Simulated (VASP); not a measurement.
Input of a VASP 6.6.1 run:

The input run.py:

```python
from ase.calculators.vasp import Vasp
from ase.dft.bandgap import bandgap
from ase.io import read

atoms = read('TiS.xyz')
calc = Vasp(
    directory='calc',
    xc='pbesol',
    pp='PBE',
    setups='recommended',
    pp_version='54',
    prec='Accurate',
    encut=520,
    ediff=1e-06,
    ismear=0,
    sigma=0.1,
    lreal=False,
    lasph=True,
    nelm=60,
    algo='Normal',
    isif=2,
    lwave=False,
    lcharg=False,
    kpts=[9, 9, 8],
    gamma=True,
)
atoms.calc = calc

print('energy (eV):', atoms.get_potential_energy())
print('free energy (eV):', atoms.get_potential_energy(force_consistent=True))
print('forces (eV/A):')
print(atoms.get_forces())
print('stress (eV/A^3, Voigt):', atoms.get_stress())
print('Fermi level (eV):', calc.get_fermi_level())
gap, top, bottom = bandgap(calc)
print('band gap (eV):', gap, 'from (spin, k, band)', top, 'to', bottom)
```

TiS.xyz

```xyz
2
Lattice="3.2671707815 0.0000000000 0.0000000000 -1.6335853908 2.8294528953 0.0000000000 0.0000000000 0.0000000000 3.2170621100" Properties=species:S:1:pos:R:3 pbc="T T T"
Ti     1.6335853909      0.9431509650      0.0000000000
S      0.0000000000      0.0000000000      1.6085310550
```

Potentials or basis: VASP PAW PBE potentials, release 54 (Ti_sv, S).

Launch:

```bash
$ python run.py
```

(1) Predict the band gap on the k mesh.

(2) What does it give for the pressure?

Answers

(1) none (metal or under the smearing width).

(2) -5.4 GPa.

Caveat: the PAW data sets were made with another functional, which shifts forces and pressure a little.

Timing: the PBEsol single point behind this (2 atoms in its input) took 8.5 s on one MPI rank of Intel Xeon 6975P-C (Granite Rapids). The host was shared with other jobs.
